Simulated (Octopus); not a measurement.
A run of Octopus 16.4:

The input inp:

```
CalculationMode = gs
UnitsOutput = eV_Angstrom
PeriodicDimensions = 3
ExperimentalFeatures = yes
PseudopotentialSet = pseudodojo_pbesol
%LatticeParameters
 1*angstrom | 1*angstrom | 1*angstrom
%
%LatticeVectors
 2.9864759274 | 0 | 0
 -1.4932379637 | 2.5863640209 | 0
 0 | 0 | 4.554018
%
%ReducedCoordinates
 "Au" | 0.3333333333 | 0.6666666667 | 0.5
 "Ti" | 0 | 0 | 0
%
%Spacing
 0.12443650*angstrom | 0.12443650*angstrom | 0.12308157*angstrom
%
DerivativesOrder = 8
%KPointsGrid
 10 | 10 | 6
%
KPointsUseSymmetries = yes
XCFunctional = gga_x_pbe_sol + gga_c_pbe_sol
SmearingFunction = fermi_dirac
Smearing = 0.05*eV
ExtraStates = 10
Eigensolver = chebyshev_filter
ConvRelDens = 3e-7
MaximumIter = 120
```

Potentials or basis: pseudodojo_pbesol (PseudoDojo 0.4, PBEsol).

Run with:

```sh
$ OMP_NUM_THREADS=1 octopus > out.log
```

Hardware: 1 thread of Arm Neoverse V1, on a shared host.

Task: Estimate the wall time of this run.

Result: It took 11 min on 1 thread of Arm Neoverse V1, on a shared host, peak memory 1.6 GiB. Counts: scf iterations 16, k points 56, grid 21312, bands 26.
